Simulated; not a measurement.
Computed with DFT PBE, scalar-relativistic, plane waves, PAW. All cells share a 420 eV cutoff and Γ-centred k meshes spaced at most about 0.3 Å⁻¹ (about 0.25 or finer for metals, 2π included). Collinear spin in cells that started with moments and kept them past the coarse steps, no spin elsewhere.

Temperature and zero-point effects are left out.

Two forms of NbTe4 were relaxed alike.

A. (no spin)

```
CELL_PARAMETERS angstrom
6.62324 0.00000 0.00000
0.00000 6.62324 0.00000
0.00000 0.00000 6.93028
ATOMIC_POSITIONS crystal
Nb 0.00000 0.00000 0.25000
Nb 0.00000 0.00000 0.75000
Te 0.14046 0.32251 0.00000
Te 0.67749 0.14046 0.00000
Te 0.85954 0.67749 0.00000
Te 0.32251 0.85954 0.00000
Te 0.85954 0.32251 0.50000
Te 0.32251 0.14046 0.50000
Te 0.14046 0.67749 0.50000
Te 0.67749 0.85954 0.50000
```

B. (site moments Nb 0.4 μB)

```
CELL_PARAMETERS angstrom
6.20546 0.00000 0.00000
-3.10273 5.37408 0.00000
0.00000 0.00000 5.34094
ATOMIC_POSITIONS crystal
Nb 0.00000 0.00000 0.50000
Te 0.50000 0.00000 0.50000
Te 0.00000 0.50000 0.50000
Te 0.50000 0.50000 0.50000
Te 0.00000 0.00000 0.00000
```

Question: Which form is favoured at zero pressure, and by what margin per atom?

Answer: A is lower, by 0.59 eV/atom. A has space group P4/mcc (No. 124), 30.4 Å³/atom and no gap on its mesh; B has space group P6/mmm (No. 191), 35.6 Å³/atom and no gap. Counting Te atoms around Nb (those within 1.25 times the shortest such distance or 1.15 times the sum of covalent radii, 1.27 where that leaves under three; a plus sign parts nearer from farther groups), A has Nb 8 and B has Nb 2+6. A holds Te–Te pairs (shortest 3.00 Å); in B the shortest Te–Te distance is 3.10 Å, near bonding range too. Their magnetic states differ too. The denser one is the lower, and pressure would at first widen the difference. Origin: A is a cell as deposited in COD, relaxed; B was invented.

Spin–orbit coupling, which can matter for Te, is left out. Another magnetic order may lie lower. Cells relaxed within their symmetry can be saddle points.

Cost: of two of the runs behind this (PBE cell relaxation; inputs of 5 to 10 atoms), the shorter needed 6.4 min of wall time and the longer 7.3 min, on one thread of Intel Xeon at 2.5 GHz (Skylake/Cascade Lake). Launch command: `dft run input.yaml --threads 1 --pin off --max-ram 2560MiB --backend cpu --events-out ev --progress --plain --runs-dir out`. The hosts were shared with other jobs. The program was a development build.
